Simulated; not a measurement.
## La on a Mg site in KMgF3

Level of theory: PBE, collinear spin where a state has unpaired electrons to hold, scalar-relativistic; plane waves to 420 eV (PAW set soft_2), k-mesh 2×2×2 shifted by half a step.

The relaxed host crystal (Kohn–Sham gap 6.96 eV over the whole zone):

```
K Mg F
1.0
     4.05388    0.00000    0.00000
     0.00000    4.05388    0.00000
     0.00000    0.00000    4.05388
K Mg F
1 1 3
Direct
  0.50000 0.50000 0.50000
  0.00000 0.00000 0.00000
  0.00000 0.50000 0.00000
  0.00000 0.00000 0.50000
  0.50000 0.00000 0.00000
```

Supercell of 20 atoms, rows of the matrix [[-1,1,1],[1,-1,1],[1,1,-1]] times the cell vectors; La on a Mg site at (0.000, 0.000, 0.000) in fractions of the cell above. Atoms are relaxed at the host's cell; charged cells sit in a uniform background. The cell loses 1 of its 4 Mg, so this is a heavily doped crystal.

Distances from the La atom (Å), by shell of the perfect crystal:

```csv
shell,perfect crystal,charge +1,charge 0
6 F,2.03,2.20,2.22
```

```csv
charge,moment of the cell (μB),moment on La (μB),4f electrons on La,gap of the cell on the mesh (eV),carriers
+1,0.00,0.00,–,6.75,none in the bands
0,1.00,0.20,0.5,0.00,in a band of the host or near its edge
```

On this mesh the host's own supercell has a gap of 7.95 eV.

At charge 0 a carrier lies in a band of the host or at its edge (levels aligned by the semicore states), so it isn't shown to be bound to the defect (semilocal functionals spread carriers too far and can miss a bound one), and no level is taken from that state.

No formation energy is given, since the neutral cell holds a carrier in a band.

Caveats: semilocal functionals make gaps too small, which shifts levels too; small supercell, so energies and levels can be off by tenths of an eV; the atoms kept the symmetry of the start, so a distorted state could lie lower.

Lanthanum acts here as an aliovalent donor: the +1 cell corresponds to closed-shell La³⁺ replacing Mg²⁺, with no carriers in the bands. The surrounding fluorides move out from 2.03 to 2.20 Å because La³⁺ is much larger than Mg²⁺. Even so, the contacts remain short for La–F bonds, which suggests that the surrounding lattice keeps the site under compression.

Adding the electron lengthens these contacts only to 2.22 Å and leaves just 0.20 of the 1.00 μB cell moment on La. This argues against a localised La²⁺ ion. The 4f count of 0.5 needn't mean half an added electron in that shell, since projection also picks up fluoride tails and covalent mixing.

The smaller gap of the +1 cell, 6.75 against 7.95 eV for the host on the same mesh, probably reflects empty La 5d or 4f states near the conduction edge, though lattice strain may contribute. Whether La would prefer the roomier K site remains untested.

Cost: 6 of the runs behind this needed 0.78 to 12 s of wall time each (median 3.7 s), on 8 threads of Arm Neoverse V1. For example: PBE single point (20 atoms), 0.78 s; PBE cell relaxation (5 atoms), 3.6 s; PBE relaxation (2 runs, 20 atoms), 3.8 to 12 s each; PBE phonon run, 9.2 s. Launch command: `dft run input.yaml --threads 8 --pin off --max-ram 14336MiB --backend cpu --events-out ev --progress --plain --runs-dir out`. This isn't a like-for-like benchmark. The machines were shared, and the program was a development build.
